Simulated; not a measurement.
**Si3Mo5 under uniaxial strain: field gradients at the nuclei**

Cell: a COD entry, its atoms then relaxed with PBE in this cell.

```yaml
crystal:
  lattice:
    - [-4.81000, 4.81000, 2.45000]
    - [4.81000, -4.81000, 2.45000]
    - [4.81000, 4.81000, -2.45000]
  atoms:
    - { symbol: Si, position: [0.75000, 0.75000, 0.00000] }
    - { symbol: Si, position: [0.25000, 0.25000, 0.00000] }
    - { symbol: Si, position: [0.16739, 0.66739, 0.83478] }
    - { symbol: Si, position: [0.66739, 0.83261, 0.50000] }
    - { symbol: Si, position: [0.83261, 0.33261, 0.16522] }
    - { symbol: Si, position: [0.33261, 0.16739, 0.50000] }
    - { symbol: Mo, position: [0.25000, 0.75000, 0.50000] }
    - { symbol: Mo, position: [0.75000, 0.25000, 0.50000] }
    - { symbol: Mo, position: [0.72404, 0.57665, 0.30070] }
    - { symbol: Mo, position: [0.57665, 0.27596, 0.85261] }
    - { symbol: Mo, position: [0.27596, 0.42335, 0.69930] }
    - { symbol: Mo, position: [0.42335, 0.72404, 0.14739] }
    - { symbol: Mo, position: [0.77596, 0.07665, 0.85261] }
    - { symbol: Mo, position: [0.92335, 0.77596, 0.69930] }
    - { symbol: Mo, position: [0.22404, 0.92335, 0.14739] }
    - { symbol: Mo, position: [0.07665, 0.22404, 0.30070] }
```

Sites (sets of like atoms) are named by element and the number of their first atom in this list.

Computed with an electronic-structure code: DFT, PBE, plane waves and PAW, scalar-relativistic, 420 eV cutoff, Γ-centred 8×8×8 k-points, Fermi–Dirac smearing 0.05 eV.

The cell is stretched along z (the third Cartesian axis of the run's cell), x and y held, and the ions relax again each time.

| strain along z (%) | Si1: V along z (10²¹ V/m²) | Si3: V along z (10²¹ V/m²) | Mo7: V along z (10²¹ V/m²) | Mo9: V along z (10²¹ V/m²) |
| --- | --- | --- | --- | --- |
| -3 | ? | ? | ? | ? |
| -2 | 3.10 | 3.52 | 3.55 | 3.35 |
| -1 | 3.26 | 3.78 | 2.56 | 4.00 |
| 0 | 3.40 | 4.03 | 1.67 | 4.63 |
| +1 | 3.54 | 4.28 | 0.86 | 5.25 |
| +2 | 3.65 | 4.51 | 0.16 | 5.83 |
| +3 | 3.75 | 4.73 | -0.44 | 6.38 |

Question: Estimate the row at -3 % from the others.

Answer: Si1: 2.93; Si3: 3.26; Mo7: 4.62; Mo9: 2.69. Worked for Si1: a straight line through the other 6 rows has a slope of 0.130 × 10²¹ V/m² per per cent of strain and gives 2.99 at -3 %, against 2.93 from the run; over all rows the step per per cent runs from 0.17 at the compressed end to 0.097 at the stretched end, so the response isn't a straight line. Worked for Si3: a straight line through the other 6 rows has a slope of 0.243 × 10²¹ V/m² per per cent of strain and gives 3.29 at -3 %, against 3.26 from the run, so the response is nearly linear here.

At this cell the principal stresses reach 5 GPa in size with PBE, which can matter for small gradients. With no gap above 0.1 eV, as in a metal, the gradients can converge slowly in k. Without spin–orbit coupling (the program notes it for Mo) the gradients can shift by some per cent, and by up to a factor of two, as the program warns.

Run times: 7 timed runs behind this (inputs of 16 atoms) took 33 to 54 s of wall time each (median 43 s), on 4 threads of Intel Xeon Platinum 8375C (Ice Lake). Launch command: `dft run input.yaml --threads 4 --pin off --max-ram 8192MiB --backend cpu --events-out ev --progress --plain --runs-dir out`. The hosts were shared, so the times are rough. The program was a development build.
